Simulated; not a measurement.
Method: DFT PBE, scalar-relativistic, plane waves, PAW. Settings: cutoff 420 eV, Γ-centred meshes spaced at most about 0.3 Å⁻¹, and about 0.25 Å⁻¹ or finer for metals (2π included), Gaussian smearing. Spin is collinear.

Each guess is relaxed in cell and atoms at zero pressure, on a coarse mesh first where it starts far from rest and then on a converged one. The steps can't lower the symmetry of the start, but it can rise. Energies are static (0 K, no zero-point motion).

Two unrelaxed guesses for CrCl3:

A. (collinear spin from parallel moments)

```
Cr Cl
1.0
     4.47130    0.00000    0.00000
     0.00000    4.47130    0.00000
     0.00000    0.00000    4.47130
Cr Cl
1 3
Direct
  0.00000 0.00000 0.00000
  0.00000 0.50000 0.50000
  0.50000 0.00000 0.50000
  0.50000 0.50000 0.00000
```

B. (collinear spin from parallel moments)

```
Cr Cl
1.0
     4.92993    0.00000    0.00000
     0.00000    4.92993    0.00000
     0.00000    0.00000    4.92993
Cr Cl
1 3
Cartesian
  2.4650 2.4650 2.4650
  2.4650 0.0000 0.0000
  0.0000 2.4650 0.0000
  0.0000 0.0000 2.4650
```

Question: Where do they end, and which end is lower?

Answer: Both fall into one structure. A: Pm-3m at 22.3 Å³/atom → Pm-3m at 20.4 Å³/atom; B: Pm-3m at 30.0 Å³/atom → Pm-3m at 20.4 Å³/atom. Conventional cell: a = 4.338 Å. Around Cr lie 12 Cl at 3.07 Å; around Cl lie 4 Cr at 3.07 Å and 8 Cl at 3.07 Å.

```xyz
4
Lattice="4.3377 0.0000 0.0000 0.0000 4.3377 0.0000 0.0000 0.0000 4.3377" Properties=species:S:1:pos:R:3 pbc="T T T"
Cr    2.1689    2.1689    2.1689
Cl    2.1689    0.0000    0.0000
Cl    0.0000    2.1689    0.0000
Cl    0.0000    0.0000    2.1689
```

Ends held by symmetry can be saddle points. This end isn't the lowest form computed: that has space group C2/m (No. 12), is reached from a Materials Project cell (its symmetry changed) and lies 1.40 eV/atom below it. Even the lowest of the cells shown lies +0.21 eV/atom against the elements. In such compounds of Cr a zero gap at this level may well be an artefact, since no Hubbard U is applied. The magnetic state reached may not be the lowest. Some types were kept out of the candidates beforehand, so the set may lack a known form.
